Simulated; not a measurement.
# Zone-centre phonons of GaP at 35 GPa: input and output

These are results of DFT LDA, scalar-relativistic, plane waves, PAW, not measurements.

Launched with:
```bash
dft run input.yaml --threads 1 --pin off --max-ram 3072MiB --backend cpu --events-out ev --progress --plain --runs-dir out
```

Input (bare energies are in eV):
```yaml
crystal:
  lattice:
    - [3.5000136109, 0.0, 0.0]
    - [-1.7500068054, 3.0311007007, 0.0]
    - [0.0, 0.0, 5.8372913268]
  atoms:
    - { symbol: Ga, position: [0.6666666667, 0.3333333333, 0.5019267174] }
    - { symbol: Ga, position: [0.3333333333, 0.6666666667, 0.0019267174] }
    - { symbol: P, position: [0.6666666667, 0.3333333333, 0.8720732826] }
    - { symbol: P, position: [0.3333333333, 0.6666666667, 0.3720732826] }
basis:
  ecutwfc: 420
kpoints:
  mp_grid: { grid: [12, 12, 6] }
hamiltonian:
  xc: lda
scf:
  occupations: { method: fixed }
output:
  eigenvalues: true
phonons:
  method: dfpt
  dielectric: true
  rigid_motions: translations
  eigenvectors: true
```

The end of the output:
```
--- Phonons (Γ-DFPT): 4 representative perturbations + reference, on 242 of 864 k-points (Σ response iterations 13) ---
  k mesh reduced under 2 symmetry operations, with k and −k counted as one. Each operation leaves every solved perturbation unchanged. A smaller set is not considered because the run solves the response ...
  ASR residual: 5.077e-5 → 0.000e0 eV/Å²; symmetrization residual: 1.788e-5 eV/Å²
  ASR residual per site (eV/Å²): 5.08e-5 5.08e-5 7.52e-6 7.52e-6
  Γ frequencies (cm⁻¹): -38.10 -38.10 0.00 0.00 0.00 279.47 478.85 478.85 483.44 483.44 488.61 507.35
  ε∞ (high-frequency dielectric tensor):
        9.838408    -0.000000     0.000000
       -0.000000     9.838408    -0.000000
        0.000000    -0.000000    10.398191
  softest optical mode at Γ: -38.10 cm⁻¹; the repairs (sum rule, projections) moved no ω² at Γ by more than (1.44 cm⁻¹)²
  Born effective charges Z* (e; rows j = field, columns β = displacement):
    site 0:
         1.53055   -0.00000   -0.00000
        -0.00000    1.53055    0.00000
         0.00000   -0.00000    1.68020
    site 1:
         1.53055   -0.00000   -0.00000
        -0.00000    1.53055    0.00000
         0.00000    0.00000    1.68020
    site 2:
        -1.53055    0.00000   -0.00000
         0.00000   -1.53055    0.00000
        -0.00000    0.00000   -1.68020
    site 3:
        -1.53055    0.00000    0.00000
         0.00000   -1.53055   -0.00000
        -0.00000   -0.00000   -1.68020
  Z* charge neutrality: 5.613e-3 e pre-enforcement
  solved inside a basis spanned on kpoints, on 12×12×6 k-points, its susceptibility summed on 18×18×10: ε∞ is read to err by 3.4e-2, Z* by 1.6e-2 e (field_mesh: kpoints solves on kpoints); Z* is corrected for ...
  optical modes at Γ without the LO–TO term, one row a degenerate level:
      ω (cm⁻¹) modes IR ((D/Å)²/amu)
        -38.10      2             0.0000
        279.47      1             0.0000
        478.85      2            10.0800
        483.44      2             0.0000
        488.61      1             6.0738
        507.35      1             0.0000
  optical modes at Γ + LO–TO along q̂ = [1.0000, 0.0000, 0.0000]:
      ω (cm⁻¹) modes IR ((D/Å)²/amu)
        -38.10      2             0.0000
        279.47      1             0.0000
        478.85      1             5.0400
        483.44      2             0.0000
        488.61      1             6.0738
        496.93      1             5.0400
        507.35      1             0.0000
  optical modes at Γ + LO–TO along q̂ = [0.0000, 1.0000, 0.0000]:
      ω (cm⁻¹) modes IR ((D/Å)²/amu)
        -38.10      2             0.0000
        279.47      1             0.0000
        478.85      1             5.0400
        483.44      2             0.0000
        488.61      1             6.0738
        496.93      1             5.0400
        507.35      1             0.0000
  optical modes at Γ + LO–TO along q̂ = [0.0000, 0.0000, 1.0000]:
      ω (cm⁻¹) modes IR ((D/Å)²/amu)
        -38.10      2             0.0000
        279.47      1             0.0000
        478.85      2            10.0800
        483.44      2             0.0000
        507.35      1             0.0000
        508.78      1             6.0738
```

Time: 4.7 min on 1 thread of Intel(R) Xeon(R) Platinum 8488C (Sapphire Rapids) (shared host), peak memory 1.6 GiB.

Other phases may be more stable at this pressure. The run warned that the force constants aren't converged on this k mesh, so the frequencies and all that is formed from them are rough. The bands were filled as in an insulator; under compression the gap may have closed between mesh points.

Negative frequencies stand for imaginary ones: the cell is unstable against these modes.

This wurtzite form isn't the usual stable structure of the compound at low pressure.